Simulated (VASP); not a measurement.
# GaP (P6_3mc) in VASP: a series of runs, part 2 of 2

VASP 6.6.1. Earlier steps stand in the parts before.

**3. Single point, PBE (all Ga atoms moved -0.050 Å, as atom 1 along Cartesian [0 0 1])**

The input, INCAR:

```
  ALGO = Fast
  EDIFF = 1E-6
  ENCUT = 520
  GGA = PE
  ISIF = 2
  ISMEAR = 0
  LASPH = T
  LCHARG = T
  LELF = T
  LREAL = F
  LVHAR = T
  LWAVE = F
  NBANDS = 26
  NELM = 100
  PREC = Accurate
  SIGMA = 0.05
```

The input, KPOINTS:

```
k-points
0
Gamma
  9 9 4
```

The input, POSCAR:

```
GaP
1.0
    3.8811120725      0.0000000000      0.0000000000
   -1.9405560363      3.3611416497      0.0000000000
    0.0000000000      0.0000000000      6.3936801415
Ga P
2 2
Direct
    0.6666666667      0.3333333333      0.4921300753
    0.3333333333      0.6666666667      0.9921300753
    0.6666666667      0.3333333333      0.8740497024
    0.3333333333      0.6666666667      0.3740497024
```

Potentials or basis: VASP PAW PBE potentials, release 64 (Ga_d, P).

Run with:

```console
cat potpaw_PBE.64/Ga_d/POTCAR potpaw_PBE.64/P/POTCAR > POTCAR
mpirun -np 1 vasp_std > vasp.out
```

OUTCAR:

```text
EDIFF = 1E-6
   ENCUT = 520
   GGA = PE
   ISIF = 2
   ISMEAR = 0
   LASPH = T
   LREAL = F
   NELM = 100
   PREC = Accurate

 ion  position               nearest neighbor table
   1  0.667  0.333  0.492-   4 2.36   4 2.36   4 2.36   3 2.44
   2  0.333  0.667  0.992-   3 2.36   3 2.36   3 2.36   4 2.44
   3  0.667  0.333  0.874-   2 2.36   2 2.36   2 2.36   1 2.44
   4  0.333  0.667  0.374-   1 2.36   1 2.36   1 2.36   2 2.44

  LATTYP: Found a hexagonal cell.
 ALAT       =     3.8811120725
 C/A-ratio  =     1.6473835391

  Lattice vectors:

 A1 = (   3.8811120725,   0.0000000000,   0.0000000000)
 A2 = (  -1.9405560363,   3.3611416497,   0.0000000000)
 A3 = (   0.0000000000,   0.0000000000,   6.3936801415)

Analysis of symmetry for initial positions (statically):
=====================================================================
 Subroutine PRICEL returns:
 Original cell was already a primitive cell.

 Routine SETGRP: Setting up the symmetry group for a
 hexagonal supercell.

 Subroutine GETGRP returns: Found 12 space group operations
 (whereof  6 operations were pure point group operations)
 out of a pool of 24 trial point group operations.

The static configuration has the point symmetry C_3v.
 The point group associated with its full space group is C_6v.

Analysis of symmetry for dynamics (positions and initial velocities):
=====================================================================
 Subroutine PRICEL returns:
 Original cell was already a primitive cell.

 Routine SETGRP: Setting up the symmetry group for a
 hexagonal supercell.

 Subroutine GETGRP returns: Found 12 space group operations
 (whereof  6 operations were pure point group operations)
 out of a pool of 24 trial point group operations.

The dynamic configuration has the point symmetry C_3v.
 The point group associated with its full space group is C_6v.

 Subroutine INISYM returns: Found 12 space group operations
 (whereof  6 operations are pure point group operations),
 and found     1 'primitive' translations

----------------------------------------------------------------------------------------

                                     Primitive cell

  volume of cell :      83.4053

  direct lattice vectors                    reciprocal lattice vectors
     3.881112073  0.000000000  0.000000000     0.257658110  0.148758979  0.000000000
    -1.940556036  3.361141650  0.000000000     0.000000000  0.297517958  0.000000000
     0.000000000  0.000000000  6.393680141     0.000000000  0.000000000  0.156404446

  length of vectors
     3.881112073  3.881112073  6.393680141     0.297517958  0.297517958  0.156404446

  position of ions in fractional coordinates (direct lattice)
     0.666666667  0.333333333  0.492130075
     0.333333333  0.666666667  0.992130075
     0.666666667  0.333333333  0.874049702
     0.333333333  0.666666667  0.374049702

  ion indices of the primitive-cell ions
   primitive index   ion index
                 1           1
                 2           2
                 3           3
                 4           4

----------------------------------------------------------------------------------------

 KPOINTS: k-points

Automatic generation of k-mesh.
 Grid dimensions read from file:
 generate k-points for:    9    9    4

 Generating k-lattice:

  Cartesian coordinates                     Fractional coordinates (reciprocal lattice)
     0.028628679  0.016528775  0.000000000     0.111111111 -0.000000000  0.000000000
     0.000000000  0.033057551  0.000000000     0.000000000  0.111111111  0.000000000
     0.000000000  0.000000000  0.039101111     0.000000000  0.000000000  0.250000000

  Length of vectors
     0.033057551  0.033057551  0.039101111

  Shift w.r.t. Gamma in fractional coordinates (k-lattice)
     0.000000000  0.000000000  0.000000000

 Subroutine IBZKPT returns following result:
 ===========================================

 Found     36 irreducible k-points:

 Following reciprocal coordinates:
            Coordinates               Weight
  0.000000  0.000000  0.000000      1.000000
  0.111111 -0.000000  0.000000      6.000000
  0.222222  0.000000  0.000000      6.000000
  0.333333  0.000000  0.000000      6.000000
  0.444444  0.000000  0.000000      6.000000
  0.111111  0.111111  0.000000      6.000000
[... 16 lines left out ...]
  0.333333  0.222222  0.250000     24.000000
  0.333333  0.333333  0.250000      4.000000
 [... further k-points ...]
   k-points           NKPTS =     36   k-points in BZ     NKDIM =     36   number of bands    NBANDS=     26
   number of dos      NEDOS =    301   number of ions     NIONS =      4
   total plane-waves  NPLWV =  43200
   dimension x,y,z NGX =    30 NGY =   30 NGZ =   48
   dimension x,y,z NGXF=    60 NGYF=   60 NGZF=   96
   ions per type =               2   2
   NGX,Y,Z   is equivalent  to a cutoff of  12.85, 12.85, 12.48 a.u.
   NGXF,Y,Z  is equivalent  to a cutoff of  25.70, 25.70, 24.96 a.u.
 SYSTEM =  unknown system
   PREC   = accura    normal or accurate (medium, high low for compatibility)
   ISTART =      0    job   : 0-new  1-cont  2-samecut
   ICHARG =      2    charge: 1-file 2-atom 10-const
   ISPIN  =      1    spin polarized calculation?
   LNONCOLLINEAR =      F non collinear calculations
   LSORBIT =      F    spin-orbit coupling
   LASPH  =      T    aspherical Exc in radial PAW
   ENCUT  =  520.0 eV  38.22 Ry    6.18 a.u.   7.22  7.22 11.89*2*pi/ulx,y,z
   NELM   =    100;   NELMIN=  2; NELMDL= -5     # of ELM steps
   EDIFF  = 0.1E-05   stopping-criterion for ELM
   LREAL  =      F    real-space projection
   EDIFFG = 0.1E-04   stopping-criterion for IOM
   NSW    =      0    number of steps for IOM
   IBRION =     -1    ionic relax: 0-MD 1-quasi-New 2-CG
   NFREE  =      0    steps in history (QN), initial steepest desc. (CG)
   ISIF   =      2    stress and relaxation
   ISYM   =      2    0-nonsym 1-usesym 2-fastsym
   POTIM  = 0.5000    time-step for ionic-motion
   TEBEG  =    0.0;   TEEND  =   0.0 temperature during run
   PSTRESS=    0.0 pullay stress
   NELECT =      36.0000    total number of electrons
   NUPDOWN=      -1.0000    fix difference up-down
   EMIN   =  10.00;   EMAX   =-10.00  energy-range for DOS
   EFERMI =   0.00;   METHOD = LEGACY
   ISMEAR =     0;   SIGMA  =   0.05  broadening in eV -4-tet -1-fermi 0-gaus
   EFERMI_NEDOS =   21; number of points for ismear=-14 and -15
   IALGO  =     68    algorithm
   IMIX   =      4    mixing-type and parameters
     AMIX     =   0.40;   BMIX     =  1.00
     AMIX_MAG =   1.60;   BMIX_MAG =  1.00
  volume/ion in A,a.u.               =      20.85       140.71
  Fermi-wavevector in a.u.,A,eV,Ry     =   1.237213  2.337993 20.826373  1.530695
  Thomas-Fermi vector in A             =   2.371789
   LORBIT       =      0    0 simple, 1 ext, 2 COOP (PROOUT), +10 PAW based schemes
   GGA     = PE    functional components
   LHFCALC =     F    Hartree Fock is set to
   AEXX    =    0.0000 exact exchange contribution
   IVDW    =     0    specifies the selected vdW correction
   LEPSILON=     F    determine dielectric tensor
   LRPA    =     F    only Hartree local field effects (RPA)
 non-spin polarized calculation
 RMM-DIIS sequential band-by-band and
 Gauss-broadening in eV      SIGMA  =   0.05
  energy-cutoff  :      520.00
  volume of cell :       83.41
 maximum number of plane-waves:      2265
 NGX is ok and might be reduce to    30
   NGX = 15   NGY = 15   NGZ = 23

 number of electron      36.0000007 magnetization

 Free energy of the ion-electron system (eV)
  ---------------------------------------------------
  ext. energy  EPLUGINS =         0.00000000
  ---------------------------------------------------
  free energy    TOTEN  =       -18.19622095 eV

  energy without entropy =      -18.19622095  energy(sigma->0) =      -18.19622095

 E-fermi :   4.6466     XC(G=0):  -9.6912

 val. band max:        4.4421580944   @ k =   0.0000   0.0000   0.0000
 cond. band min:       5.6171223218   @ k =   0.0000   0.0000   0.0000
 fundamental gap:      1.1749642274
 Fermi energy:         4.6465538367

 k-point     1 :       0.0000    0.0000    0.0000
  band No.  band energies     occupation
      1     -10.2329      2.00000
      2     -10.1591      2.00000
      3     -10.1591      2.00000
      4     -10.1566      2.00000
      5     -10.1469      2.00000
      6     -10.1469      2.00000
[... 18 lines left out ...]
     25       9.8553      0.00000
     26      12.4388      0.00000
[... 644 lines left out ...]
      4     -10.1181      2.00000
      5     -10.1159      2.00000
      6     -10.1159      2.00000
[... 18 lines left out ...]
     25      12.6273      0.00000
     26      12.7477      0.00000

 [... further k-points ...]
[... 5 lines left out ...]
  --------------------------------------------------------------------------------------
  -------------------------------------------------------------------------------------
  Total        0.4694970      0.4694970     -0.5352442     -0.0000000      0.0000000      0.0000000
  in kB        9.0188149      9.0188149    -10.2817881     -0.0000000      0.0000000      0.0000000
  external PRESSURE =       2.5852806 kB  Pullay stress =       0.0000000 kB

 VOLUME and BASIS-vectors are now :
 -----------------------------------------------------------------------------
  energy-cutoff  :      520.00
  volume of cell :       83.41
      direct lattice vectors                 reciprocal lattice vectors
     3.881112073  0.000000000  0.000000000     0.257658110  0.148758979  0.000000000
    -1.940556036  3.361141650  0.000000000     0.000000000  0.297517958  0.000000000
     0.000000000  0.000000000  6.393680141     0.000000000  0.000000000  0.156404446

 POSITION                                       TOTAL-FORCE (eV/Angst)
 -----------------------------------------------------------------------------------
      1.94056      1.12038      3.14652         0.000000     -0.000000      0.420175
     -0.00000      2.24076      6.34336        -0.000000      0.000000      0.420175
      1.94056      1.12038      5.58839         0.000000      0.000000     -0.420175
     -0.00000      2.24076      2.39155         0.000000      0.000000     -0.420175
 -----------------------------------------------------------------------------------
    total drift:                               -0.000001     -0.000001     -0.000022

  FREE ENERGIE OF THE ION-ELECTRON SYSTEM (eV)
  ---------------------------------------------------
  free  energy   TOTEN  =       -18.1962209469 eV

  energy  without entropy=      -18.1962209468  energy(sigma->0) =      -18.19622095
```

stdout:

```text
POSCAR found type information on POSCAR GaP
 POSCAR found :  2 types and       4 ions
 scaLAPACK will be used
 LDA part: xc-table for (Slater+PW92), standard interpolation
 POSCAR, INCAR and KPOINTS ok, starting setup
 FFT: planning ... GRIDC
 FFT: planning ... GRID_SOFT
 FFT: planning ... GRID
 WAVECAR not read
 entering main loop
```

Run time: 1.7 min. Hardware: 1 thread of AMD EPYC 7R13 (Zen 3), shared host; peak memory 0.2 GiB.

What came out:

```
Free energy            : -18.1962 eV
Pressure               : 0.3 GPa
Largest force          : 0.420 eV/Å
Band gap on the k mesh : 1.17 eV, direct
```

Forces in eV/Å, atoms in the order of the input:
```
Ga   0.000  0.000  0.420
Ga   0.000  0.000  0.420
P    0.000  0.000 -0.420
P    0.000  0.000 -0.420
```

Levels at points of the mesh, in eV from the valence-band top:
```tsv
k point	band 14	band 15	band 16	band 17	band 18	band 19	band 20	band 21	band 22	band 23
(0.00, 0.00, 0.00)	-1.22	-1.22	-0.08	-0.08	0.00	1.17	1.62	3.68	3.68	3.95
(0.00, 0.00, 0.50)	-3.80	-0.72	-0.72	-0.72	-0.72	1.94	1.94	4.39	4.39	4.39
```

Caveat: an odd mesh through Γ misses points on the zone boundary, where band edges often lie.

**4. Single point, PBE (all Ga atoms moved +0.075 Å, as atom 1 along Cartesian [0 0 1])**

The input, INCAR:

```
PREC = Accurate
ENCUT = 520
EDIFF = 1E-6
ISMEAR = 0
SIGMA = 0.05
LREAL = F
LASPH = T
NELM = 100
ALGO = Normal
ISIF = 2
LWAVE = F
LCHARG = T
GGA = PE
LELF = T
LVHAR = T
NBANDS = 26
```

The input, KPOINTS:

```
regular mesh
0
Gamma
  9 9 4
```

Edit POSCAR of step 3 so:

```diff
@@ -8,4 +8,4 @@
 Direct
-    0.6666666667      0.3333333333      0.4921300753
-    0.3333333333      0.6666666667      0.9921300753
+    0.6666666667      0.3333333333      0.5116806310
+    0.3333333333      0.6666666667      1.0116806310
     0.6666666667      0.3333333333      0.8740497024
```

Run with:

```console
cat potpaw_PBE.64/Ga_d/POTCAR potpaw_PBE.64/P/POTCAR > POTCAR
mpirun -np 1 vasp_std > vasp.out
```

It took 83 s on 1 thread of AMD EPYC 7R13 (Zen 3), shared host; peak memory 0.2 GiB.

The run converged. Its results:

```
Free energy            : -18.1618 eV
Pressure               : 0.1 GPa
Largest force          : 0.778 eV/Å
Band gap on the k mesh : 1.34 eV, direct
```

Forces in eV/Å, atoms in the order of the input:
```
Ga   0.000  0.000 -0.778
Ga   0.000  0.000 -0.778
P    0.000  0.000  0.778
P    0.000  0.000  0.778
```

Stress tensor (GPa, compression positive):
```
-1.09  0.00  0.00
 0.00 -1.09  0.00
 0.00  0.00  2.55
```

Levels at points of the mesh, in eV from the valence-band top:
```csv
k point,band 14,band 15,band 16,band 17,band 18,band 19,band 20,band 21,band 22,band 23
"(0.00, 0.00, 0.00)",-1.27,-1.27,-0.55,0.00,0.00,1.34,1.46,3.52,3.52,4.08
"(0.00, 0.00, 0.50)",-4.27,-0.73,-0.73,-0.73,-0.73,2.08,2.08,4.34,4.34,4.34
```

Caveat: an odd mesh through Γ misses points on the zone boundary, where band edges often lie.

**5. The runs side by side**

```csv
cell,gap on the mesh (eV),pressure (GPa),largest force (eV/Å)
"all Ga atoms moved +0.025 Å, as atom 1 along Cartesian [0 0 1]",1.30,0.0,0.24
"all Ga atoms moved -0.050 Å, as atom 1 along Cartesian [0 0 1]",1.17,0.3,0.42
"all Ga atoms moved +0.075 Å, as atom 1 along Cartesian [0 0 1]",1.34,0.1,0.78
```

Alike in all rows: task single point; level PBE; potentials or basis VASP PAW PBE potentials, release 64 (Ga_d, P); no spin polarisation; k mesh 9 × 9 × 4; cutoff (eV) 520; smearing gaussian 0.05 eV.

Caveats: an odd mesh through Γ misses points on the zone boundary, where band edges often lie.

Absolute energies hang on the potentials; compare differences alone.
